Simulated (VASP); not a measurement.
## HRh: single point with PBE

HRh:

```
Rh H
1.0
     0.00000    2.01248    2.01248
     2.01248    0.00000    2.01248
     2.01248    2.01248    0.00000
Rh H
1 1
Direct
  0.00000 0.00000 0.00000
  0.50000 0.50000 0.50000
```

The cell comes from a database or a generator and needn't be the stable form of this composition.

```yaml
Program: VASP 6.6.1
Task: single point
Functional: PBE
Potentials_or_basis: VASP PAW PBE potentials, release 64 (Rh_pv, H)
Cutoff: 520 eV
k_mesh: 11 × 11 × 11
Occupations: fermi-dirac, width 0.05 eV
Spin: no spin polarisation
```

| Quantity | Value |
| --- | --- |
| Pressure | 2.4 GPa |
| Band gap on the k mesh | none (metal or under the smearing width) |

Levels at points of the mesh, in eV from the Fermi level:
```csv
k point,band 6,band 7,band 8,band 9,band 10,band 11
"(0.00, 0.00, 0.00)",-2.82,-2.82,-1.30,-1.30,11.43,15.05
```

It took 8 s on 1 thread of AMD EPYC 9R45 (Zen 5) (shared host), peak memory 0.11 GiB.
